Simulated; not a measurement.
A 20-atom cell of O₃HI (P2_12_12_1) from a materials database, relaxed with r2SCAN+rVV10. It is orthorhombic, P2_12_12_1 (No. 19); a = 5.448 Å, b = 5.781 Å, c = 7.585 Å in the conventional setting, 11.95 Å³ an atom. H has 2 O at 1.00–1.70 Å; I has 4 O at 1.80–2.42 Å; O has 1 H at 1.70 Å and 2 I at 1.83–2.42 Å; O has 1 H at 1.00 Å and 1 I at 1.92 Å; O has 1 I at 1.80 Å.

```cif
data_structure
_symmetry_space_group_name_H-M 'P2_12_12_1'
_symmetry_Int_Tables_number 19
_cell_length_a 5.4485
_cell_length_b 5.7812
_cell_length_c 7.5850
_cell_angle_alpha 90.000
_cell_angle_beta 90.000
_cell_angle_gamma 90.000
_cell_volume 238.92
loop_
_atom_site_label
_atom_site_type_symbol
_atom_site_symmetry_multiplicity
_atom_site_Wyckoff_symbol
_atom_site_fract_x
_atom_site_fract_y
_atom_site_fract_z
_atom_site_occupancy
H1 H 4 a 0.25891 0.67548 0.63214 1
I1 I 4 a 0.28975 0.09169 0.66207 1
O1 O 4 a 0.92757 0.02521 0.25658 1
O2 O 4 a 0.33994 0.19681 0.07961 1
O3 O 4 a 0.10000 0.83420 0.94609 1
```

The questions ask for values computed with an electronic-structure code on this geometry. No magnetic order and no zero-point or thermal motion.

Given (6×4×4 mesh): With r2SCAN the valence top lies at Γ–X (0.46 of the way from Γ) and the conduction bottom at Γ, 3.60 eV higher; the smallest vertical gap, at Γ–X (0.20 of the way from Γ), is 3.67 eV.

Q: How does the gap change from r2SCAN to HSE06 (4×4×2)?

A: HSE06 gives an indirect gap of 4.46 eV, from Γ–X (0.46 of the way from Γ) to Γ; the least direct gap is 4.53 eV at Γ–X (0.20 of the way from Γ). The gap differs by +0.86 eV from r2SCAN's.

Q: What does PBE0 give for the gap (4×4×2 mesh)?

A: The PBE0 gap is indirect, 5.19 eV (Γ–X (0.46 of the way from Γ) to Γ), below the direct gap of 5.27 eV at Γ–X (0.20 of the way from Γ). The gap differs by +1.60 eV from r2SCAN's.

Q: What do these levels agree on?

A: Among these functionals the gap stays indirect.

Where an edge lies off the special points, it is a point of the mesh or the k point where a search put PBE's edge or least direct gap, reused for the other functionals, whose own edges may lie a little apart.

The meshes of the hybrids are coarse, so their gaps aren't converged to the digits shown.

PBE's own run along the path (3.23 eV) came before the search for the edges and missed one, so it isn't listed.

Run times: 7 timed runs behind this (inputs of 20 atoms) took 12 s to 2.6 min of wall time each (median 33 s), on one NVIDIA H100 GPU, with 2 threads of AMD EPYC 7R13 (Zen 3). Of these: PBE band structure, 12 s; r2SCAN single point, 14 s; r2SCAN+rVV10 relaxation, 33 s; HSE06 single point, 1.9 min; PBE0 single point, 2.6 min. Each time covers all that its run computed. The hosts were shared, and the program was a development build.
